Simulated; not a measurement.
Runs of the program on Cd2SeS. The structure is trigonal, space group P3m1 (No. 156). The conventional cell has a = 4.298 Å, b = 4.298 Å, c = 7.008 Å, α = 90.00°, β = 90.00°, γ = 120.00°. Cd (site symmetry 3m) has 3 S at 2.60 Å and 1 Se at 2.69 Å as nearest neighbours. Cd (site symmetry 3m) is surrounded by 1 S at 2.58 Å and 3 Se at 2.66 Å. Se (site symmetry 3m) is surrounded by 4 Cd at 2.66 to 2.69 Å. Around S (site symmetry 3m) lie 4 Cd at 2.58 to 2.60 Å. The cell comes from a database or a generator and needn't be the stable form of this composition.

```csv
potentials or basis,cutoff (eV),basis error allowed,gap on the mesh (eV),pressure (GPa),largest force (eV/Å)
"all-electron LAPW, inner shells corrected to Dirac's equation",246,0.002 eV/atom,0.56,-2.9,0.03
"all-electron LAPW, non-relativistic",246,0.002 eV/atom,(a),-1.3,0.05
all-electron PAW datasets made for the crystal,240,-,0.56,-2.9,0.03
"all-electron LAPW, scalar-relativistic",246,0.002 eV/atom,0.56,-2.9,0.03
```

Alike in all rows: task band structure; level PBEsol; no spin polarisation; cell as given; k mesh 7 × 7 × 4; smearing fermi-dirac 0.05 eV.

Fill in the values left out.

(a) 1.15.

Caveats: relativity is left out, which matters for the heavier elements (some runs).

A k mesh can miss the band edges, and the runs leave out spin-orbit coupling on Cd, Se.

The runs don't all hold the same shells in valence.

Time and hardware: 4 timed runs behind this (PBEsol band structure; inputs of 4 atoms) took 22 to 46 s of wall time each, on 2 threads of Arm Neoverse V2. Launch command: `dft run input.yaml --threads 2 --pin off --max-ram 8192MiB --backend cpu --events-out ev --progress --plain --runs-dir out`. The hosts were shared, so the times are rough. The program was a development build.
